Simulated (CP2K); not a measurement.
## SiNi3 under changes of volume

One of the cells (11.109 Å³/atom); the others are scaled copies at fixed shape and fractional positions:

```
CELL_PARAMETERS angstrom
3.54200 0.00000 0.00000
0.00000 3.54200 0.00000
0.00000 0.00000 3.54200
ATOMIC_POSITIONS crystal
Ni 0.50000 0.50000 0.00000
Ni 0.50000 0.00000 0.50000
Ni 0.00000 0.50000 0.50000
Si 0.00000 0.00000 0.00000
```

| Quantity | Value |
| --- | --- |
| Program | CP2K 2026.2 |
| Functional | PBEsol |
| Potentials or basis | GTH_POTENTIALS Ni GTH-PBE-q18; POTENTIAL_UZH Si GTH-PBE-q4; TZVP-MOLOPT-SR-GTH, TZVP-MOLOPT-PBE-GTH basis |
| Density cutoff | 8163 eV |
| k mesh | 8 × 8 × 8 |
| Occupations | fermi-dirac, width 0.0259 eV |
| Spin | collinear spin, ferromagnetic start |
| Starting moments | [1.0, 1.0, 1.0, 0.0] μB |

```csv
volume (Å³/atom),energy over the lowest point (meV/atom),pressure (GPa)
10.443,0.00,-0.7
10.665,4.33,-5.4
10.887,14.84,-9.6
11.109,?,?
11.331,51.53,-16.5
11.554,76.53,-19.4
11.776,105.26,-21.9
```

Problem. What does the run at 11.109 Å³/atom give?

Solution. Energy over the lowest point 30.78 meV/atom; pressure -13.3 GPa.

Worked out: A Birch-Murnaghan fit of order 3 (a polynomial in V^(-2/3)) to the other rows has its minimum at 10.41 Å³/atom, just outside them, with B0 = V·E''(V) = 240 GPa and B' = 4.9. It gives 30.78 meV/atom at 11.109 Å³/atom, against the run's 30.78, and -dE/dV = -13.3 GPa, against -13.3.

Energies are extrapolated to zero smearing.

Caveats: the potentials were made for another functional, which shifts forces and pressure; the basis of atomic orbitals isn't converged, which shifts pressures, moduli and gaps.

Time and hardware: 7 timed runs behind this (PBEsol single point; inputs of 4 atoms) took 68 s to 2 min of wall time each (median 1.8 min), on 2 MPI ranks of Intel Xeon Platinum 8375C (Ice Lake). Launch command: `OMP_NUM_THREADS=1 mpirun -n 2 cp2k.psmp -i sini3_eos.inp -o sini3_eos.out`. The hosts were shared with other jobs, which can slow a run.
